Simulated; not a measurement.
Ta2O5:

```
Ta O
1.0
    -2.65173    2.65173    4.79352
     2.65173   -2.65173    4.79352
     2.65173    2.65173   -4.79352
Ta O
2 5
Direct
  0.80191 0.80191 0.00000
  0.19809 0.19809 0.00000
  0.50000 0.50000 0.50000
  0.00000 0.00000 0.50000
  0.00000 0.50000 0.00000
  0.50000 0.00000 0.00000
  0.00000 0.00000 0.00000
```

The cell comes from a database or a generator and needn't be the stable form of this composition.

* Program: an electronic-structure code
* Task: relaxation of cell and atoms
* Functional: PBEsol
* Dispersion: D3(BJ)
* Potentials or basis: built-in PAW
* Cutoff: 420 eV (not typed: the program's choice for these potentials)
* k mesh: 7 × 7 × 7
* Occupations: fermi-dirac, width 0.05 eV
* Spin: no spin polarisation

At the start: volume 19.26 Å³/atom.

Problem. Where does the relaxation end?

Solution. It ends after 7 steps and the volume is 18.66 Å³/atom (-3.1 %); space group I4/mmm (No. 139, to 0.05 Å).

Step by step:
```tsv
step	energy change (eV)	largest force (eV/Å)	volume (Å³)
1	0.0000	0.1199	134.83
2	-0.0841	0.0891	130.22
3	-0.0837	0.0157	130.76
4	-0.0837	0.0046	130.76
5	-0.0733	0.0048	130.76
6	-0.0737	0.0007	130.65
7	-0.0734	0.0008	130.65
```

Final structure:
```xyz
7
Lattice="-2.6181 2.6181 4.7651 2.6181 -2.6181 4.7651 2.6181 2.6181 -4.7651" Properties=species:S:1:pos:R:3 pbc="T T T"
Ta    0.0000    0.0000    7.6519
Ta    0.0000    0.0000    1.8783
O     1.3090    1.3090    2.3825
O     1.3090    1.3090   -2.3825
O     1.3090   -1.3090    2.3825
O    -1.3090    1.3090    2.3825
O     0.0000    0.0000    0.0000
```

Caveat: the plane-wave basis is chosen anew once the cell has moved, so the energies of steps on either side of that aren't comparable; the pressure holds a Pulay correction of +0.5 GPa for the finite cutoff; the PAW data sets come from PBE, with cores solved anew for the run's functional, which leaves a small shift of forces and pressure.

The PBEsol+D3(BJ) cell relaxation behind this (7 atoms in its input) took 21 s of wall time on 4 threads of Arm Neoverse V1, with a peak memory of 0.57 GiB. Launch command: `dft run input.yaml --threads 4 --pin off --max-ram 11264MiB --backend cpu --events-out ev --progress --plain --runs-dir out`. The host was shared with other jobs. The program was a development build.
